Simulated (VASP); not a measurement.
SrMn2P2:

```
Sr Mn P
1.0
     3.85173    0.00000    0.00000
    -1.92586    3.33569    0.00000
     0.00000    0.00000    7.12575
Sr Mn P
1 2 2
Direct
  0.00000 0.00000 0.00000
  0.33333 0.66667 0.61223
  0.66667 0.33333 0.38777
  0.33333 0.66667 0.29406
  0.66667 0.33333 0.70594
```

The cell is a database's computed one.

- Program: VASP 6.6.1
- Task: relaxation of cell and atoms
- Functional: revPBE
- Potentials or basis: VASP PAW PBE potentials, release 64 (Sr_sv, Mn_pv, P)
- Cutoff: 600 eV
- k mesh: 6 × 6 × 3
- Occupations: fermi-dirac, width 0.05 eV
- Spin: collinear spin, ferromagnetic start
- Starting moments: [0.0, 4.0, 4.0, 0.0, 0.0] μB

At the start: pressure 2.1 GPa; volume 18.31 Å³/atom.

How do energy, volume and symmetry change on relaxing?

Over 10 steps the energy falls by 3.5 meV/atom and the volume is 18.82 Å³/atom (+2.8 %); space group P-3m1 (No. 164, to 0.05 Å); moment 4.63 μB per cell.

The path:
```
step  energy change (eV)  largest force (eV/Å)  pressure (GPa)  volume (Å³)
   1              0.0000                0.1341            2.13        91.55
   2             -0.0146                0.0839           -0.60        94.82
   3             -0.0165                0.0519            0.04        93.97
   4             -0.0172                0.0308            0.01        94.15
   5             -0.0172                0.0248            0.01        94.14
   6             -0.0173                0.0145            0.05        94.17
   7             -0.0173                0.0151           -0.06        94.26
   8             -0.0173                0.0025           -0.12        94.22
   9             -0.0173                0.0071           -0.08        94.20
  10             -0.0173                0.0010            0.04        94.12
```

Final structure:
```yaml
crystal:
  lattice:
    - [3.89272, 0.00000, 0.00000]
    - [-1.94636, 3.37119, 0.00000]
    - [0.00000, 0.00000, 7.17198]
  atoms:
    - { symbol: Sr, position: [0.00000, 0.00000, 0.00000] }
    - { symbol: Mn, position: [0.33333, 0.66667, 0.61250] }
    - { symbol: Mn, position: [0.66667, 0.33333, 0.38750] }
    - { symbol: P, position: [0.33333, 0.66667, 0.29338] }
    - { symbol: P, position: [0.66667, 0.33333, 0.70662] }
```

Caveat: the PAW data sets were made with another functional, which shifts forces and pressure a little; only a ferromagnetic start was run, and an antiferromagnetic order may lie lower in energy.

Run time: the revPBE cell relaxation behind this (5 atoms in its input) took 12 min (wall time) on one MPI rank of Intel Xeon Platinum 8259CL (Skylake/Cascade Lake). Launch command: `mpirun -np 1 vasp_std > vasp.out`. The host was shared with other jobs.
